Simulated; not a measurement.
# Structures of GaFe3: which is lowest?

Plane-wave DFT with scalar-relativistic PAW potentials, cutoff 420 eV, Γ-centred meshes chosen by cell and gap, Gaussian smearing with energies taken to zero width. Every cell was relaxed (cell and atoms) in a run of its own, within the symmetry of its start. Functional: PBE.

Relaxed structures (starts from databases or built by putting these elements on another compound's sites):
A. Pm-3m, 4 atoms in the computed cell, a = 3.655 Å; sites (symmetry × multiplicity) Ga m-3m × 1, Fe 4/mm.m × 3; start: database
B. Fm-3m, 4 atoms in the computed cell, a = 5.757 Å; sites (symmetry × multiplicity) Ga m-3m × 4, Fe -43m × 8 + m-3m × 4; start: database

**Question.** Rank them by energy. Could pressure change the order?

**Answer.**
| structure | group | E − E(lowest) (meV/atom) | V (Å³/atom) | gap on mesh (eV) |
| --- | --- | --- | --- | --- |
| A | Pm-3m | 0.0 | 12.21 | 0.00 |
| B | Fm-3m | 39 | 11.92 | 0.00 |

A is lowest, 39 meV/atom under B. The two lowest differ in volume by under 3 %, too little for a first-order estimate of what pressure does to that pair (other pairs aren't weighed here); with rigid cells even 3 % in favour of the higher one would need about 17 GPa. Other structures may lie lower than all of these, and vibrations aren't counted.

Only parallel moments were tried here. Magnetic cells started from one order each; another order can shift an energy by tens of meV per atom.

Timing: of two timed runs behind this (PBE cell relaxation; inputs of 4 atoms), the shorter took 62 s of wall time and the longer 3.3 min, on one thread of Arm Neoverse N1 or Arm Neoverse V1. Launch command: `dft run input.yaml --threads 1 --pin off --max-ram 2560MiB --backend cpu --events-out ev --progress --plain --runs-dir out`. The hosts were shared with other jobs. The program was a development build.
